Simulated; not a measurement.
Cost of a DFT run on KCa7F16

```yaml
crystal:
  lattice:
    - [0.0, 5.462, 5.462]
    - [5.462, 0.0, 5.462]
    - [5.462, 5.462, 0.0]
  atoms:
    - { symbol: K, position: [0.0, 0.0, 0.0] }
    - { symbol: Ca, position: [0.0, 0.0, 0.5] }
    - { symbol: Ca, position: [0.0, 0.5, 0.0] }
    - { symbol: Ca, position: [0.0, 0.5, 0.5] }
    - { symbol: Ca, position: [0.5, 0.0, 0.0] }
    - { symbol: Ca, position: [0.5, 0.0, 0.5] }
    - { symbol: Ca, position: [0.5, 0.5, 0.0] }
    - { symbol: Ca, position: [0.5, 0.5, 0.5] }
    - { symbol: F, position: [0.125, 0.125, 0.125] }
    - { symbol: F, position: [0.125, 0.125, 0.625] }
    - { symbol: F, position: [0.125, 0.625, 0.125] }
    - { symbol: F, position: [0.125, 0.625, 0.625] }
    - { symbol: F, position: [0.625, 0.125, 0.125] }
    - { symbol: F, position: [0.625, 0.125, 0.625] }
    - { symbol: F, position: [0.625, 0.625, 0.125] }
    - { symbol: F, position: [0.625, 0.625, 0.625] }
    - { symbol: F, position: [0.375, 0.375, 0.375] }
    - { symbol: F, position: [0.375, 0.375, 0.875] }
    - { symbol: F, position: [0.375, 0.875, 0.375] }
    - { symbol: F, position: [0.375, 0.875, 0.875] }
    - { symbol: F, position: [0.875, 0.375, 0.375] }
    - { symbol: F, position: [0.875, 0.375, 0.875] }
    - { symbol: F, position: [0.875, 0.875, 0.375] }
    - { symbol: F, position: [0.875, 0.875, 0.875] }
total_charge: -1
kpoints:
  mp_grid: { grid: [3, 3, 3] }
scf:
  occupations: { method: fermi_dirac, width: 0.01 }
hamiltonian:
  xc: pbe
  pseudopotentials: { kind: paw }
output:
  forces: true
  stress: true
  populations: true
  efg:
    quadrupole_moments_barn: { K: 0.0603, Ca: -0.0408 }
    contact_densities: true
  write_density: true
  write_potential: true
  elf: true
  volumetric_format: npy
```

```sh
dft run input.yaml --threads 1 --pin off --max-ram 3072MiB --backend cpu --events-out ev --progress --plain --runs-dir out
```

It runs on 1 thread of Arm Neoverse V1 (aarch64; 8 cores open to the job, memory cap 3.0 GiB, no GPU), a shared host with a load of 0.3 a core.

Question: Estimate the wall time and the peak memory.

Answer: About 22 s of wall time (22 s of CPU time) and 0.64 GiB. The run holds 192 valence electrons in 120 bands, about 6375 plane waves a k-point and 4 irreducible k-points, and took 8 SCF iterations. Times on a shared host vary by tens of per cent.
